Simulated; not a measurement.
# Mo2N (R-3m): reference runs

Reference runs on Mo2N: the cell as given and a disturbed copy.

Everything below comes from runs of the program. Logs are shortened: lines on timing, memory, paths and dates and some standing lists are left out, and cuts for length are marked.

## Step 1: Starting point

Symmetry: R-3m, No. 166, trigonal system. Conventional cell: a = 2.882 Å, b = 2.882 Å, c = 15.006 Å, α = 90.00°, β = 90.00°, γ = 120.00°. Around Mo (site symmetry 3m) lie 3 N at 2.15 Å. N (site symmetry -3m) has 6 Mo at 2.15 Å as nearest neighbours.

The cell comes from a database or a generator and needn't be the stable form of this composition.

## Step 2: Single point, PBEsol

File input.yaml:

```yaml
crystal:
  lattice:
    - [1.4407811828, 0.8318354037, 5.0020960731]
    - [-1.4407811828, 0.8318354037, 5.0020960731]
    - [0.0, -1.6636708075, 5.0020960731]
  atoms:
    - { symbol: Mo, position: [0.75710852, 0.75710852, 0.75710852] }
    - { symbol: Mo, position: [0.24289148, 0.24289148, 0.24289148] }
    - { symbol: "N", position: [0.0, 0.0, 0.0] }
hamiltonian:
  xc: pbesol
  pseudopotentials: { kind: paw }
kpoints:
  mp_grid: { grid: [11, 11, 11] }
scf:
  occupations: { method: fermi_dirac, width: 0.05 }
output:
  forces: true
  stress: true
  eigenvalues: true
  write_density: true
  write_potential: true
  elf: true
  volumetric_format: npy
```

Potentials or basis: built-in PAW.

On the command line:

```sh
dft run input.yaml --threads 2 --pin off --max-ram 5632MiB --backend cpu --events-out ev --progress --plain --runs-dir out
```

The log of the run:

```text
Warning: RAYON_NUM_THREADS=2 ignored (pool sized by the plan → 2); use --threads N
basis.fft_grid_basis auto: the FFT boxes are laid along the combinations [[1, -1, 0], [0, 1, 0], [0, -1, 1]] of the cell's own vectors, 2.882, 5.272 and 2.882 Å long. The dense box has 20×36×20 points. Along the cell's own vectors, as sized, it would have 36×36×36, 3.24 times as many. Of the 12 symmetry operations that the crystal satisfies within crystal.symmetry.tolerance (time reversal apart; of a slab, those that keep its plane) the dense box along the cell's own vectors carries 12, and the one as laid loses 8 of those. basis.fft_grid_basis: typed keeps the cell's own vectors: state it where this run's energies or levels are differenced outside the engine with another run's, or held beside a run that keeps those vectors. Those combinations have planes normal to reciprocal vector 3, as the cell's own vectors have. Each planar average written beside output.write_density, output.write_potential has a row for each plane of the box: 20. The volumetric files lie along those combinations, not along the cell's own vectors: a cube or XSF file states them, and fields.json those of NumPy files.
Engine: dft, aarch64-unknown-linux-gnu
Pseudopotentials: kind: paw
Pseudopotential: Mo, paw, valence charge 14, recommended cutoff 420 eV (normal), Mo.paw
Pseudopotential: N, paw, valence charge 5, recommended cutoff 420 eV (normal), N.paw
Functional definition: PBEsol
  exchange = pbesol_x
  correlation = pbesol_c
Crystal: 3 atoms, lattice volume = 35.970 Å³
Basis set: ecut = 420 eV, 695 PW (Γ), FFT grids on a1−a2, a2, −a2+a3, exchange–correlation on 40×72×40 points (8 copies of the dense FFT grid, shifted against one another)
Bands: 21, of which v1, the nominal top of the filled ones, is band 17 counted from 1 (16 counted from 0)
Symmetry: 12 space group operations
Space group: R-3m (ITA 166), of the structure as read, at distance tolerance 3.3e-5 Å
k-points: 146 of 1331
Non-local potential: Mo, projectors of the file, l = 0: 3, l = 1: 2, l = 2: 2, l = 3: 1
Non-local potential: N, projectors of the file, l = 0: 2, l = 1: 2, l = 2: 1
PAW form: soft (Blöchl's): semilocal exchange-correlation on the pseudo side does not see the compensation charge
PAW frozen core: Mo, regenerated for the run's functional, and the local potential with it (the file was generated under x = pbe(κ = 0.804, μ = 0.2195149727645171), c = pbe(β = 0.06672455060314922))
PAW frozen core: N, regenerated for the run's functional, and the local potential with it (the file was generated under x = pbe(κ = 0.804, μ = 0.2195149727645171), c = pbe(β = 0.06672455060314922))
PAW one-centre angular grid: Mo, 590 points (default); XC on 64 Gauss nodes
PAW one-centre angular grid: N, 110 points (default); XC on 64 Gauss nodes
Initial density: superposition of atomic densities (neutral atoms: chi_scale 0, normalization atom), corrected by the library's trained network
Initial wavefunctions: pseudopotential atomic-orbital guess
Functional: x = pbesol(κ = 0.804, μ = 0.12345679012345678), c = pbesol(β = 0.046)
SCF iter   1: F=—  HF=-10174.562093 eV  |F-HF|=—  |Δ(HF+E_count)|=         —  Δρ=2.33e-2  dr2=2.27e-1  ethr=1.77e-3  ⟨swp⟩=5.7  Hψ=13890  notcnv=0
preconditioner: auto → Kerker (q_TF=auto, 2.689 Å⁻¹)  [metal: Δε(μ)=0.025 eV  Ē_g=7.300 eV  σ=0.050 eV  W_gap=0.13  n_scr=16 (ndim 8)  ℏωp=25.5 eV  f_vac=0.000  D(μ)=1.56/eV (n_scr^D=16)]
SCF iter   2: F=—  HF=-10174.527481 eV  |F-HF|=—  |Δ(HF+E_count)|=   3.46e-2  Δρ=9.48e-3  dr2=4.29e-2  ethr=6.89e-4  ⟨swp⟩=1.9  Hψ=4595  notcnv=0  defer=1
SCF iter   3: F=—  HF=-10174.520173 eV  |F-HF|=—  |Δ(HF+E_count)|=   7.31e-3  Δρ=1.98e-3  dr2=1.96e-3  ethr=1.30e-4  ⟨swp⟩=2.0  Hψ=4845  notcnv=0  defer=1
SCF iter   4: F=—  HF=-10174.519669 eV  |F-HF|=—  |Δ(HF+E_count)|=   5.04e-4  Δρ=3.00e-4  dr2=3.54e-5  ethr=5.93e-6  ⟨swp⟩=2.0  Hψ=4025  notcnv=0  defer=1
SCF iter   5: F=—  HF=-10174.519672 eV  |F-HF|=—  |Δ(HF+E_count)|=   2.74e-6  Δρ=5.82e-5  dr2=2.66e-6  ethr=1.07e-7  ⟨swp⟩=2.0  Hψ=4200  notcnv=0  defer=1
SCF iter   6: F=-10174.519671 eV  HF=-10174.519672 eV  |F-HF|=4.22e-8  |Δ(HF+E_count)|=   5.01e-7  Δρ=1.42e-5  dr2=8.91e-8  ethr=3.03e-10  ⟨swp⟩=7.3  Hψ=20247  notcnv=0
SCF 1 converged in 6 iterations: F = -10174.519671 eV  dr2 = 8.91e-8
SCF converged after 6 iterations
Free energy (F): -10174.519671 eV
Harris-Foulkes:  -10174.519672 eV  (|F-HF|=4.22e-8)
Internal energy: -10174.506093 eV  (E = F + TS)
E sigma→0 (E₀):  -10174.512882 eV
Entropy (-TS):   -0.013578 eV (-4.526 meV/atom)
Fermi energy:    20.617207 eV
--- Per-component energies (eV) ---
  E_band       = -79.984053
  E_kinetic    = 1013.210955
  E_local      = -1675.685799  (includes V_loc(G=0)·N_el)
  E_nonlocal   = 333.870346
  E_hartree    = 545.370418
  E_xc         = -424.756241
  E_vxc        = -533.583317  (∫ρ·V_xc dr)
  E_paw        = -6409.514120  (= ΣΔE_a)
  E_vpaw       = -308.535191  (= ΣTr[D̂ρ^β])
  E_aug_tail   = 0.000149  (compensation charges beyond the density's cutoff)
  E_ewald      = -3557.448498
  E_core_change = 0.446697  (= ΣΔE_core)
  E_smearing   = -0.013578  (= −TS)
  E_closure    = -0.000000  (closes the sum)
  Σ components = -10174.519671   (vs F -10174.519671, Δ=0.00e0)
--- Forces (eV/Å), atoms counted from 1 ---
  atom   1  Mo    -0.00000000     0.00000000    -0.27630325
  atom   2  Mo     0.00000000    -0.00000000     0.27630325
  atom   3  N     -0.00000000     0.00000000    -0.00000000
  max |Σ_I F_I| component: 2.31e-18 eV/Å
--- Stress (GPa, compression-positive) ---
       -5.567420       0.000000      -0.000000
        0.000000      -5.567420       0.000000
       -0.000000       0.000000      -9.903458
  P = ⅓ Tr σ = -7.0128 GPa (-70.128 kbar)
--- Band table (eV; the first three rows and the last of 146) ---
  k-point 0: bands = ["-40.7712", "-40.6287", "-15.3852", "-14.4221", "-14.4058", "-14.4058", "-14.3006", "-14.3006", "3.8390", "12.8684", "15.5433", "15.5433", "16.5470", "18.8308", "19.1512", "19.1512", "20.1776", "21.0899", "21.0899", "21.5701", "21.5701"]
  k-point 1: bands = ["-40.7586", "-40.6216", "-15.3533", "-14.5040", "-14.4223", "-14.4030", "-14.3799", "-14.3178", "3.9262", "13.0426", "15.0584", "15.5686", "16.8913", "18.8544", "18.9944", "19.3313", "19.5493", "20.9899", "21.1178", "21.7311", "22.1014"]
  k-point 2: bands = ["-40.7239", "-40.6030", "-15.2635", "-14.6947", "-14.5898", "-14.4661", "-14.4242", "-14.3638", "4.1469", "13.4418", "14.3231", "15.5955", "17.1627", "18.3159", "18.8594", "19.0917", "19.7735", "21.1076", "21.1268", "21.8953", "23.1711"]
  k-point 145: bands = ["-40.7277", "-40.6531", "-15.0371", "-14.8024", "-14.4470", "-14.4128", "-14.3781", "-14.3277", "4.0921", "12.7567", "15.4426", "15.7430", "16.6625", "18.0822", "18.7400", "19.4002", "20.0106", "20.2160", "21.3331", "21.9387", "22.5444"]
```

Wall time 3.2 s (2 threads of Arm Neoverse V2, shared host); peak memory 0.37 GiB.

What came out:

| Property | Result |
| --- | --- |
| Free energy | -10174.5197 eV |
| Pressure | -7.0 GPa |
| Largest force | 0.276 eV/Å |
| Band gap on the k mesh | none (metal or under the smearing width) |

Forces in eV/Å, atoms in the order of the input:
```
Mo   0.000  0.000 -0.276
Mo   0.000  0.000  0.276
N    0.000  0.000  0.000
```

Stress tensor (GPa, compression positive):
```
-5.57  0.00  0.00
 0.00 -5.57  0.00
 0.00  0.00 -9.90
```

Caveat: the PAW data sets come from PBE, with cores solved anew for the run's functional, which leaves a small shift of forces and pressure.

## Step 3: Single point, PBEsol (atoms moved at random, drawn with an rms of 0.05 Å)

File input.yaml:

```yaml
crystal:
  lattice:
    - [1.4407811828, 0.8318354037, 5.0020960731]
    - [-1.4407811828, 0.8318354037, 5.0020960731]
    - [0.0, -1.6636708075, 5.0020960731]
  atoms:
    - { symbol: Mo, position: [0.75799, 0.757595, 0.754063] }
    - { symbol: Mo, position: [0.236623, 0.23205, 0.261147] }
    - { symbol: "N", position: [0.010084, -0.012003, 0.00555] }
hamiltonian:
  xc: pbesol
  pseudopotentials: { kind: paw }
kpoints:
  mp_grid: { grid: [11, 11, 11] }
scf:
  occupations: { method: fermi_dirac, width: 0.05 }
output:
  forces: true
  stress: true
  eigenvalues: true
```

Potentials or basis: built-in PAW.

On the command line:

```sh
dft run input.yaml --threads 2 --pin off --max-ram 5632MiB --backend cpu --events-out ev --progress --plain --runs-dir out
```

It took 17 s on 2 threads of Arm Neoverse V2, shared host; peak memory 0.71 GiB.

The run converged. Its results:

* Free energy: -10174.5119 eV
* Pressure: -6.5 GPa
* Largest force: 0.388 eV/Å
* Band gap on the k mesh: none (metal or under the smearing width)

Forces on the atoms (eV/Å):
```
Mo   0.118 -0.128  0.129
Mo   0.058  0.175  0.214
N   -0.176 -0.047 -0.342
```

Stress tensor (GPa, compression positive):
```
-6.06  0.24  0.30
 0.24 -4.11 -1.21
 0.30 -1.21 -9.31
```

Levels at points of the mesh, in eV from the Fermi level:
```csv
k point,band 14,band 15,band 16,band 17,band 18,band 19
"(0.00, 0.00, 0.00)",-1.86,-1.50,-1.47,-0.41,0.39,0.48
```

Caveat: the PAW data sets come from PBE, with cores solved anew for the run's functional, which leaves a small shift of forces and pressure.
